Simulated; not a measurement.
Single points with r2SCAN, PAW, spin-restricted, at the geometries given.

**Question.** Rank them by pressure, from most stretched to most compressed.
A.
LiZn (500 eV, 9×9×9 mesh on the cell that ran, as a rule the primitive one, fermi-dirac 0.1 eV)
```
Zn Li
1.0
     0.00000    3.13098    3.13098
     3.13098    0.00000    3.13098
     3.13098    3.13098    0.00000
Zn Li
2 2
Direct
  0.50000 0.50000 0.50000
  0.75000 0.75000 0.75000
  0.00000 0.00000 0.00000
  0.25000 0.25000 0.25000
```
B.
Ge (500 eV, 10×10×10 mesh on the cell that ran, as a rule the primitive one, fermi-dirac 0.1 eV)
```cif
data_structure
_symmetry_space_group_name_H-M 'Fd-3m:1'
_symmetry_Int_Tables_number 227
_cell_length_a 5.6177
_cell_length_b 5.6177
_cell_length_c 5.6177
_cell_angle_alpha 90.000
_cell_angle_beta 90.000
_cell_angle_gamma 90.000
_cell_volume 177.28
loop_
_atom_site_label
_atom_site_type_symbol
_atom_site_symmetry_multiplicity
_atom_site_Wyckoff_symbol
_atom_site_fract_x
_atom_site_fract_y
_atom_site_fract_z
_atom_site_occupancy
Ge1 Ge 8 b 0.00000 0.00000 0.50000 1
```
C.
ThN (500 eV, 11×11×11 mesh on the cell that ran, as a rule the primitive one, fermi-dirac 0.0216 eV)
Space group Fm-3m (No. 225). a = 5.104 Å, b = 5.104 Å, c = 5.104 Å, α = 90.00°, β = 90.00°, γ = 90.00°
| atom | site | symmetry | x | y | z |
| --- | --- | --- | --- | --- | --- |
| Th | 4a | m-3m | 0.0000 | 0.0000 | 0.0000 |
| N | 4b | m-3m | 0.5000 | 0.0000 | 0.0000 |

**Answer.** A (-3.2 GPa), B (2.3 GPa), C (7.6 GPa).

Origins: LiZn, a database entry at a rescaled volume; Ge, a database entry at a rescaled volume; ThN, a known structure type with other elements, at an estimated volume. Caveats for one or more cells: many states at the Fermi level without spin polarisation, so a magnetic state may lie lower.

Cost: 3 timed runs behind this (inputs of 2 to 4 atoms) took 12 to 49 s of wall time each, on one thread (processor not recorded). The program was a development build.
